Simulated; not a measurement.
## ScAl$_{2}$: course of a relaxation

Level of theory: DFT PBE, scalar-relativistic, plane waves, PAW. Settings: 420 eV cutoff, 10×10×10 k-mesh, Gaussian smearing of 0.10 eV, no spin polarisation.

What was changed: relaxed at 90 GPa.

Other phases may be more stable at this pressure.

Command:

```bash
dft run input.yaml --threads 1 --pin off --max-ram 2560MiB --backend cpu --events-out ev --progress --plain --runs-dir out
```

Input:

```yaml
crystal:
  lattice:
    - [0.0, 3.3325147467, 3.3325147467]
    - [3.3325147467, 0.0, 3.3325147467]
    - [3.3325147467, 3.3325147467, 0.0]
  atoms:
    - { symbol: Sc, position: [0.5, 0.5, 0.5] }
    - { symbol: Sc, position: [0.75, 0.75, 0.75] }
    - { symbol: Al, position: [0.125, 0.125, 0.125] }
    - { symbol: Al, position: [0.625, 0.125, 0.125] }
    - { symbol: Al, position: [0.125, 0.625, 0.125] }
    - { symbol: Al, position: [0.125, 0.125, 0.625] }
basis:
  ecutwfc: 420
kpoints:
  mp_grid: { grid: [10, 10, 10] }
hamiltonian:
  xc: pbe
scf:
  occupations: { method: gaussian, width: 0.1 }
output:
  forces: true
  stress: true
  eigenvalues: true
relax:
  adjacent_minimum: "off"
  f_tol: 0.008
  max_steps: 50
  cell: { stress_tol: 0.08, p_target: 90.0 }
```

F is the free energy. Steps run on the plane waves of an earlier cell, but the last one, and at times one on the way, on a freshly chosen basis, so a repeated geometry can differ a little in energy. The relaxation lowers the enthalpy F + PV at the target pressure, so F itself can rise.

Steps:

| step | F − F(1) (eV) | largest force component (eV/Å) | V (Å³/atom) | P (GPa) |
| --- | --- | --- | --- | --- |
| 1 | 0.0000 | 0.000 | 12.337 | 73.35 |
| 2 | 2.4405 | 0.000 | 11.565 | 96.68 |
| 3 | 1.7054 | 0.000 | 11.776 | 89.72 |
| 4 | 1.7344 | 0.000 | 11.767 | 90.00 |
| 5 | 1.7357 | 0.000 | 11.767 | 89.96 |

Relaxed structure:

```cif
data_structure
_symmetry_space_group_name_H-M 'P 1'
_symmetry_Int_Tables_number 1
_cell_length_a 4.6392
_cell_length_b 4.6392
_cell_length_c 4.6392
_cell_angle_alpha 60.000
_cell_angle_beta 60.000
_cell_angle_gamma 60.000
_cell_volume 70.60
loop_
_atom_site_label
_atom_site_type_symbol
_atom_site_fract_x
_atom_site_fract_y
_atom_site_fract_z
_atom_site_occupancy
Sc1 Sc 0.50000 0.50000 0.50000 1
Sc2 Sc 0.75000 0.75000 0.75000 1
Al1 Al 0.12500 0.12500 0.12500 1
Al2 Al 0.62500 0.12500 0.12500 1
Al3 Al 0.12500 0.62500 0.12500 1
Al4 Al 0.12500 0.12500 0.62500 1
```

The structure is cubic, space group Fd-3m (No. 227). Conventional cell: a = 6.561 Å, b = 6.561 Å, c = 6.561 Å, α = 90.00°, β = 90.00°, γ = 90.00°. Sc (site symmetry -43m) has 12 Al at 2.72 Å and 4 Sc at 2.84 Å as nearest neighbours. Al (site symmetry -3m) has 6 Al at 2.32 Å as nearest neighbours.

The run converged. It took 8.1 s on 1 thread of AMD EPYC 9R45 96-Core Processor (Zen 5), on a shared host, peak memory 0.46 GiB.